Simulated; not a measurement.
# Relaxation: Na4HgP2

The command:

```bash
dft run input.yaml --threads 2 --pin off --max-ram 3584MiB --backend cpu --events-out ev --progress --plain --runs-dir out
```

input.yaml:

```yaml
crystal:
  lattice:
    - [5.072004, 0.0, 0.0]
    - [-2.536002, 4.392489, 0.0]
    - [0.0, -2.928323, 8.590737]
  atoms:
    - { symbol: Na, position: [0.2075, 0.415, 0.6225] }
    - { symbol: Na, position: [0.7925, 0.585, 0.3775] }
    - { symbol: Hg, position: [0.0, 0.0, 0.0] }
    - { symbol: P, position: [0.0933, 0.1866, 0.2799] }
    - { symbol: P, position: [0.9067, 0.8134, 0.7201] }
    - { symbol: Na, position: [0.4019, 0.8038, 0.2057] }
    - { symbol: Na, position: [0.5981, 0.1962, 0.7943] }
  symmetry: { tolerance: 0.0003 }
kpoints:
  mp_grid: { grid: [6, 6, 6], shift: [0, 0, 0] }
magnetization:
  spin_polarized: false
scf:
  occupations: { method: fermi_dirac }
  lower_state_search: "off"
hamiltonian:
  pseudopotentials: { kind: paw }
  xc: pbe
basis:
  ecutwfc: 420
  fft_grid_basis: typed
relax:
  max_steps: 40
  cell: { p_target: 0.0 }
output:
  forces: true
  stress: true
  eigenvalues: true
  bader: true
  populations: true
  elf: true
  write_potential: true
  volumetric_format: npy
  dos:
    e_range: [-12, 8]
    de: 0.05
    projected: { site_lists: { Hg: [Hg], Na: [Na], P: [P] } }
checkpoint:
  read: saved_state
```

Origin of the cell: a database entry, scaled a little.

The smearing width isn't typed, so it takes its default of 0.1 eV.

The saved state is a converged single point of the same cell.

Excerpt of the output:

```
SCF iter   1: F=—  HF=-21273.101913 eV  Δρ=3.53e-4  dr2=4.46e-4
SCF iter   2: F=—  HF=-21273.102171 eV  Δρ=1.75e-4  dr2=7.48e-5
SCF iter   3: F=—  HF=-21273.102329 eV  Δρ=5.58e-5  dr2=7.21e-6
SCF iter   4: F=—  HF=-21273.102359 eV  Δρ=1.87e-5  dr2=6.95e-7
SCF iter   5: F=-21273.102361 eV  HF=-21273.102360 eV  Δρ=6.02e-6  dr2=9.81e-8
relax step   1: F+E_penalty+E_count = -21273.102361 eV  Δ(F+E_penalty+E_count) = +0.000e0 eV  max|allowed force component| = 6.269e-2 eV/Å  Δτ_max = 0.0000 Å  P = -0.409 GPa  Ω = 191.391 Å³ […]
relax step   2: F+E_penalty+E_count = -21273.111536 eV  Δ(F+E_penalty+E_count) = -9.176e-3 eV  max|allowed force component| = 2.587e-2 eV/Å  Δτ_max = 0.0299 Å  P = -0.206 GPa  Ω = 189.183 Å³ […]
relax step   3: F+E_penalty+E_count = -21273.113619 eV  Δ(F+E_penalty+E_count) = -2.082e-3 eV  max|allowed force component| = 2.065e-3 eV/Å  Δτ_max = 0.0227 Å  P = +0.016 GPa  Ω = 187.329 Å³ […]
relax step   4: F+E_penalty+E_count = -21273.113314 eV  Δ(F+E_penalty+E_count) = +3.050e-4 eV  max|allowed force component| = 2.129e-3 eV/Å  Δτ_max = 0.0000 Å  P = +0.016 GPa  Ω = 187.329 Å³  stress off target by 2.35e-2 GPa […]
SCF 4 converged in 6 iterations: F = -21273.113314 eV  dr2 = 4.13e-11
basis re-selected at this cell: Δ(F+E_penalty+E_count) = +3.050e-4 eV, ΔP = +0.000 GPa vs the last step (what re-selecting the basis moved, of the pressure what is left beyond the Pulay corre […]
SCF converged after 6 iterations
Free energy (F): -21273.113314 eV
Harris-Foulkes:  -21273.113314 eV  (|F-HF|=0.00e0)
Internal energy: -21273.112131 eV  (E = F + TS)
E sigma→0 (E₀):  -21273.112722 eV
Entropy (-TS):   -0.001183 eV (-0.169 meV/atom)
Fermi energy:    4.588853 eV
--- Per-component energies (eV) ---
  E_band       = -1454.231169
  E_kinetic    = 1225.472547
  E_local      = -9519.326259  (includes V_loc(G=0)·N_el)
  E_nonlocal   = 598.709849
  E_hartree    = 3719.868210
  E_xc         = -499.801973
  E_vxc        = -584.707630  (∫ρ·V_xc dr)
  E_paw        = -12134.473557  (= ΣΔE_a)
  E_vpaw       = -614.117056  (= ΣTr[D̂ρ^β])
  E_aug_tail   = 0.000811  (compensation charges beyond the density's cutoff)
  E_ewald      = -4663.561757
  E_smearing   = -0.001183  (= −TS)
  Σ components = -21273.113314   (vs F -21273.113314, Δ=0.00e0)
--- Forces (eV/Å), atoms counted from 1 ---
  atom   1  Na     0.000000     0.000000     0.001098
  atom   2  Na     0.000000    -0.000000    -0.001098
  atom   3  Hg     0.000000     0.000000     0.000000
  atom   4  P     -0.000000    -0.000000    -0.000284
  atom   5  P      0.000000     0.000000     0.000284
  atom   6  Na    -0.000000     0.000000     0.002129
  atom   7  Na     0.000000    -0.000000    -0.002129
  max |Σ_I F_I| component: 9.25e-18 eV/Å
--- Stress (GPa, compression-positive) ---
        0.023515       0.000000      -0.000000
        0.000000       0.023515      -0.000000
       -0.000000      -0.000000       0.002307
  P = ⅓ Tr σ = 0.0164 GPa (0.164 kbar)
--- Relaxed structure (3 steps of the walk, 3 accepted, 1 SCFs on fresh bases) ---
  F+E_penalty+E_count = -21273.113314 eV   max|allowed force component| = 2.129e-3 eV/Å   (the final SCF, on the basis selected at the relaxed cell)
  cell:  # Å, volume = 187.3290 Å³
    - [5.021152, 0.0, 0.0]
    - [-2.510576, 4.348445, -7.592e-7]
    - [0.0, -2.898962, 8.579610]
  atoms:
    - { symbol: Na, position: [0.206962, 0.413924, 0.620886] }
    - { symbol: Na, position: [0.793038, 0.586076, 0.379114] }
    - { symbol: Hg, position: [0.0, 0.0, 0.0] }
    - { symbol: P, position: [0.093673, 0.187346, 0.281019] }
    - { symbol: P, position: [0.906327, 0.812654, 0.718981] }
    - { symbol: Na, position: [0.403942, 0.807884, 0.211826] }
    - { symbol: Na, position: [0.596058, 0.192116, 0.788174] }
--- Löwdin populations: 7 sites ---
  site symbol       q [e]
     0     Na      8.4219
     1     Na      8.4219
     2     Hg     19.1106
     3      P      6.3436
     4      P      6.3436
     5     Na      8.4877
     6     Na      8.4877
  spilling = 0.005803 (of n_electrons = 66.000000)
--- Bader charges: 7 sites ---
  site symbol  charge [e]  shift [e]
     0     Na      0.7878     0.0000
     1     Na      0.7878     0.0000
     2     Hg     -0.2555     0.0025
     3      P     -1.4445     0.0013
     4      P     -1.4445     0.0013
     5     Na      0.7844     0.0000
     6     Na      0.7844     0.0000
  estimated error of the sums over rays = 3.6e-4 e
```

Before:

Space group R-3m (No. 166); the run's cell has a = 5.072 Å, b = 5.072 Å, c = 9.076 Å, α = 106.23°, β = 90.00°, γ = 120.00°. Shortest distances: Hg–P 2.40 Å, Na–P 2.94 Å, Na–Na 3.28 Å, Hg–Na 3.42 Å.

After:

Space group R-3m (No. 166); the run's cell has a = 5.021 Å, b = 5.021 Å, c = 9.056 Å, α = 106.09°, β = 90.00°, γ = 120.00°. Shortest distances: Hg–P 2.41 Å, Na–P 2.92 Å, Na–Na 3.23 Å, Hg–Na 3.42 Å.

```yaml
Free_energy_lowered_by: 1.6 meV/atom
Volume_change: -2.12 %
Final_pressure: 0.02 GPa
Relaxation_steps_listed: 4
```

Caveats: no spin-orbit coupling, though heavy elements are present; the relaxation held the start's symmetry, so the end may be a saddle point.

Time: 54 s on 2 threads of Arm Neoverse V2, with other jobs on the host, peak memory 0.58 GiB, from a saved density.
